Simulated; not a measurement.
KSrCO3F (from a published structure) at its r2SCAN geometry, run at 4 levels of theory. Non-magnetic calculation; the starting structure is a published one, and the numbers are computed.

The PBE+SOC input:
```yaml
crystal:
  lattice:
    - [5.2459463051, 0.0, 0.0]
    - [-2.6229731526, 4.5431227671, 0.0]
    - [0.0, 0.0, 4.7099706766]
  atoms:
    - { symbol: K, position: [0.0, 0.0, 0.0] }
    - { symbol: Sr, position: [0.6666666667, 0.3333333333, 0.5] }
    - { symbol: C, position: [0.3333333333, 0.6666666667, 0.5] }
    - { symbol: O, position: [0.6172329075, 0.8086164538, 0.5] }
    - { symbol: O, position: [0.1913835462, 0.3827670925, 0.5] }
    - { symbol: O, position: [0.1913835462, 0.8086164538, 0.5] }
    - { symbol: F, position: [0.6666666667, 0.3333333333, 0.0] }
kpoints:
  mp_grid: { grid: [6, 6, 6] }
  band_path:
    path:
      - [0.0, 0.0, 0.0]
      - [0.5, 0.0, 0.0]
      - [0.3333333333, 0.3333333333, 0.0]
      - [0.0, 0.0, 0.5]
      - [0.5, 0.0, 0.5]
      - [0.3333333333, 0.3333333333, 0.5]
    npoints: 1
hamiltonian:
  xc: pbe
scf:
  occupations: { method: fixed }
  n_extra_bands: 10
magnetization:
  noncollinear: true
  spin_orbit: true
output:
  forces: true
  stress: true
  eigenvalues: true
```

Main results, then, where recorded, the levels near the gap in eV from the Fermi energy (columns number the bands from 0), one row a point of the path (Γ, M, K, A, L, H):
```
Crystal: 7 atoms, lattice volume = 112.253 Å³
Symmetry: 12 space group operations + 12 with time reversal
Magnetic group: BNS 187.210 (UNI 1440)
```
```
Basis set: ecut = 420 eV, 2181 PW (Γ)
k-points: 28 of 216 (time reversal used)
SCF converged after 10 iterations
Free energy (F): -7851.066374 eV
Fermi energy:    3.996192 eV
--- Forces (eV/Å), atoms counted from 1 ---
  atom   1  K       0.00000      0.00000      0.00000
  atom   2  Sr      0.00000      0.00000      0.00000
  atom   3  C       0.00000      0.00000      0.00000
  atom   4  O       0.41886      0.24183      0.00000
  atom   5  O       0.00000    -0.48365      0.00000
  atom   6  O     -0.41886      0.24183      0.00000
  atom   7  F       0.00000      0.00000      0.00000
--- Stress (GPa, compression-positive) ---
        3.190623       0.000000       0.000000
        0.000000       3.190623       0.000000
        0.000000       0.000000       1.551336
  P = ⅓ Tr σ = 2.6442 GPa (26.442 kbar)
```
```tsv
band_38	band_39	band_40	band_41	band_42	band_43	band_44	band_45	band_46	band_47	band_48	band_49	band_50	band_51	band_52	band_53
-1.398	-1.398	-1.398	-1.398	-1.348	-1.348	-1.294	-1.294	-0.003	-0.003	4.195	4.195	5.879	5.879	6.866	6.866
-2.310	-2.310	-1.516	-1.516	-1.452	-1.452	-1.447	-1.447	-0.525	-0.525	5.756	5.756	5.788	5.788	6.915	6.915
-2.314	-2.312	-1.745	-1.742	-1.509	-1.509	-1.394	-1.393	-0.624	-0.617	5.639	5.643	5.861	5.862	7.485	7.493
-1.364	-1.364	-1.361	-1.361	-1.358	-1.358	-1.298	-1.298	0.000	0.000	5.269	5.269	6.153	6.153	7.138	7.138
-2.351	-2.351	-1.594	-1.594	-1.537	-1.537	-1.346	-1.346	-0.532	-0.532	5.928	5.928	7.042	7.042	7.729	7.729
-2.349	-2.331	-1.720	-1.713	-1.565	-1.560	-1.365	-1.363	-0.630	-0.622	6.019	6.019	7.312	7.315	7.528	7.548
```

PBE+SOC gives an indirect gap of 4.195 eV, from A to Γ; the least direct gap is 4.198 eV at Γ. Least and direct gap differ so little that the kind isn't settled.

Question: Another run on the same cell gave
```
Basis set: ecut = 500 eV, 2873 PW (Γ)
k-points: 28 of 216 (time reversal used)
SCF converged after 8 iterations
Free energy (F): -7872.280335 eV
Fermi energy:    3.539678 eV
--- Forces (eV/Å), atoms counted from 1 ---
  atom   1  K       0.00000      0.00000      0.00000
  atom   2  Sr      0.00000      0.00000      0.00000
  atom   3  C       0.00000      0.00000      0.00000
  atom   4  O       0.00025      0.00015      0.00000
  atom   5  O       0.00000    -0.00029      0.00000
  atom   6  O     -0.00025      0.00015      0.00000
  atom   7  F       0.00000      0.00000      0.00000
--- Stress (GPa, compression-positive) ---
        0.013593       0.000000       0.000000
        0.000000       0.013593       0.000000
        0.000000       0.000000      -0.006604
  P = ⅓ Tr σ = 0.0069 GPa (0.069 kbar)
```
```tsv
band_19	band_20	band_21	band_22	band_23	band_24	band_25	band_26
-1.379	-1.379	-1.312	-1.312	-0.003	4.720	6.598	7.528
-2.372	-1.509	-1.434	-1.426	-0.516	6.219	6.473	7.641
-2.299	-1.741	-1.488	-1.375	-0.608	6.287	6.348	8.218
-1.344	-1.344	-1.318	-1.318	0.000	6.008	6.657	7.791
-2.333	-1.576	-1.528	-1.329	-0.522	6.642	7.582	8.399
-2.317	-1.711	-1.553	-1.344	-0.613	6.726	7.800	8.241
```
Which level of theory gave it?

Answer: It is r2SCAN, on 6×6×6; the blocks that differ from the first input, but for the band path:
```yaml
hamiltonian:
  xc: r2scan
scf:
  occupations: { method: fixed }
  n_extra_bands: 5
```
(magnetization left out)
With r2SCAN the valence top lies at A and the conduction bottom at Γ, 4.720 eV higher; the smallest vertical gap, at Γ, is 4.723 eV. Least and direct gap differ so little that the kind isn't settled. The mean stress is close to zero (0.01 GPa).

Question: Another run on the same cell gave
```
Basis set: ecut = 420 eV, 2181 PW (Γ)
k-points: 28 of 216 (time reversal used)
hybrid outer 1: dexx = +1.823e-2 eV, tail = 3.54e-5 eV
hybrid outer 2: dexx = +5.998e-7 eV, tail = 1.73e-8 eV, Δε = 2.38e-3 eV, ΔF = 1.36e-2 eV/Å
hybrid outer 3: dexx = +4.437e-10 eV, tail = 2.02e-10 eV, Δε = 5.24e-5 eV, ΔF = 3.24e-4 eV/Å
hybrid SCF converged: 3 outer / 14 inner (+2 warm-up)
Free energy (F): -7853.188722 eV
Fermi energy:    2.650126 eV
--- Forces (eV/Å), atoms counted from 1 ---
  atom   1  K       0.00000      0.00000      0.00000
  atom   2  Sr      0.00000      0.00000      0.00000
  atom   3  C       0.00000      0.00000      0.00000
  atom   4  O     -0.44330    -0.25594      0.00000
  atom   5  O       0.00000      0.51188      0.00000
  atom   6  O       0.44330    -0.25594      0.00000
  atom   7  F       0.00000      0.00000      0.00000
--- Stress (GPa, compression-positive) ---
       -0.564454       0.000000       0.000000
        0.000000      -0.564454       0.000000
        0.000000       0.000000       0.562949
  P = ⅓ Tr σ = -0.1887 GPa (-1.887 kbar)
```
```tsv
band_19	band_20	band_21	band_22	band_23	band_24	band_25	band_26
-1.321	-1.321	-1.256	-1.256	-0.003	5.909	7.969	8.816
-2.442	-1.526	-1.313	-1.299	-0.532	7.495	7.834	8.779
-2.365	-1.770	-1.367	-1.251	-0.625	7.573	7.695	9.403
-1.326	-1.326	-1.220	-1.220	0.000	7.228	7.988	9.095
-2.401	-1.546	-1.470	-1.207	-0.537	8.020	8.894	9.724
-2.384	-1.738	-1.456	-1.218	-0.630	8.129	9.133	9.500
```
Which level of theory gave it?

Answer: It is HSE06, judged by the exchange loop and the size of the gap (a near hybrid could fit too), on 6×6×6; the blocks that differ from the first input, but for the band path:
```yaml
hamiltonian:
  xc: hse06
scf:
  occupations: { method: fixed }
  n_extra_bands: 5
```
(magnetization left out)
With HSE06 the valence top lies at A and the conduction bottom at Γ, 5.909 eV higher; the smallest vertical gap, at Γ, is 5.912 eV. Least and direct gap differ so little that the kind isn't settled. The mean pressure at these positions is -0.2 GPa, compression counted positive. The stress of a hybrid is loosely converged here.

Question: Another run on the same cell gave
```
Basis set: ecut = 420 eV, 2181 PW (Γ)
k-points: 28 of 216 (time reversal used)
hybrid outer 1: dexx = +2.341e-2 eV, tail = 4.06e-5 eV
hybrid outer 2: dexx = +8.723e-7 eV, tail = 2.16e-8 eV, Δε = 1.97e-3 eV, ΔF = 1.54e-2 eV/Å
hybrid outer 3: dexx = +6.826e-10 eV, tail = 3.32e-10 eV, Δε = 7.22e-5 eV, ΔF = 2.70e-4 eV/Å
hybrid SCF converged: 3 outer / 14 inner (+2 warm-up)
Free energy (F): -7853.652894 eV
Fermi energy:    2.245055 eV
--- Forces (eV/Å), atoms counted from 1 ---
  atom   1  K       0.00000      0.00000      0.00000
  atom   2  Sr      0.00000      0.00000      0.00000
  atom   3  C       0.00000      0.00000      0.00000
  atom   4  O     -0.44428    -0.25650      0.00000
  atom   5  O       0.00000      0.51301      0.00000
  atom   6  O       0.44428    -0.25650      0.00000
  atom   7  F       0.00000      0.00000      0.00000
--- Stress (GPa, compression-positive) ---
       -0.625356       0.000000       0.000000
        0.000000      -0.625356       0.000000
        0.000000       0.000000       0.520866
  P = ⅓ Tr σ = -0.2433 GPa (-2.433 kbar)
```
```tsv
band_19	band_20	band_21	band_22	band_23	band_24	band_25	band_26
-1.323	-1.323	-1.260	-1.260	-0.003	6.675	8.759	9.594
-2.457	-1.531	-1.318	-1.305	-0.540	8.267	8.622	9.555
-2.379	-1.777	-1.373	-1.255	-0.635	8.345	8.480	10.179
-1.328	-1.328	-1.224	-1.224	0.000	8.005	8.771	9.878
-2.416	-1.551	-1.478	-1.212	-0.546	8.810	9.676	10.510
-2.398	-1.746	-1.463	-1.223	-0.640	8.921	9.913	10.287
```
Which level of theory gave it?

Answer: It is PBE0, judged by the exchange loop and the size of the gap (a near hybrid could fit too), on 6×6×6; the blocks that differ from the first input, but for the band path:
```yaml
hamiltonian:
  xc: pbe0
scf:
  occupations: { method: fixed }
  n_extra_bands: 5
```
(magnetization left out)
The PBE0 gap is indirect, 6.67 eV (A to Γ), below the direct gap of 6.68 eV at Γ. Least and direct gap differ so little that the kind isn't settled. With the atoms held, the mean pressure is -0.2 GPa (compression positive). (The program warns that its thresholds are loose for a hybrid's stress.)

Totals of different functionals, or with and without spin-orbit coupling, can't be compared.

Only the levels marked +SOC include spin-orbit coupling.

Timing: 7 timed runs behind this (inputs of 7 atoms) took 6.3 to 60 s of wall time each (median 33 s), on 2 threads of AMD EPYC 7R13 (Zen 3), plus one NVIDIA H100 GPU for 3 of the runs. Among them: PBE band structure, 9.4 s on 2 threads; r2SCAN single point, 12 s on 2 threads; PBE relaxation, 33 s on 2 threads; r2SCAN relaxation, 44 s on 2 threads; HSE06 single point, 57 s on one NVIDIA H100 GPU, with 2 threads; PBE0 single point, 60 s on one NVIDIA H100 GPU, with 2 threads. Each time covers all that its run computed. The hosts were shared with other jobs. The program was a development build.
